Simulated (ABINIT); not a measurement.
AlAs:

```
CELL_PARAMETERS angstrom
0.00000 2.83040 2.83040
2.83040 0.00000 2.83040
2.83040 2.83040 0.00000
ATOMIC_POSITIONS crystal
As 0.75000 0.75000 0.75000
Al 0.00000 0.00000 0.00000
```

Base run:

```yaml
Program: ABINIT 10.8.3 (patched build)
Functional: RPBE
Potentials_or_basis: JTH PAW PBE v2.0 sp
Cutoff: 544 eV
k_mesh: 8 × 8 × 8
Occupations: fermi-dirac, width 0.05 eV
Spin: no spin polarisation
```

Its results: band gap on the k mesh 1.51 eV, indirect (least direct gap 2.20 eV); pressure 4.2 GPa.

Question: The run is repeated on the same cell with these changes: functional from RPBE to LDA-VWN; potentials or basis from JTH PAW PBE v2.0 sp to JTH PAW LDA v2.0 sp. What comes out?

Answer: Band gap on the k mesh 1.34 eV, indirect (least direct gap 1.85 eV); pressure -1.2 GPa.

Caveats: this set keeps more shells in the core, which shifts pressures and gaps; the PAW data sets were made with another functional, which shifts forces and pressure a little (some runs).

Wall times with 2 atoms in the input: RPBE band structure, 25 s; LDA-VWN band structure, 27 s. They ran on one thread of Arm Neoverse V1. Launch command: `abinit run.abi > log 2>&1`. The times give a sense of scale, and aren't a controlled comparison. The hosts were shared with other jobs.
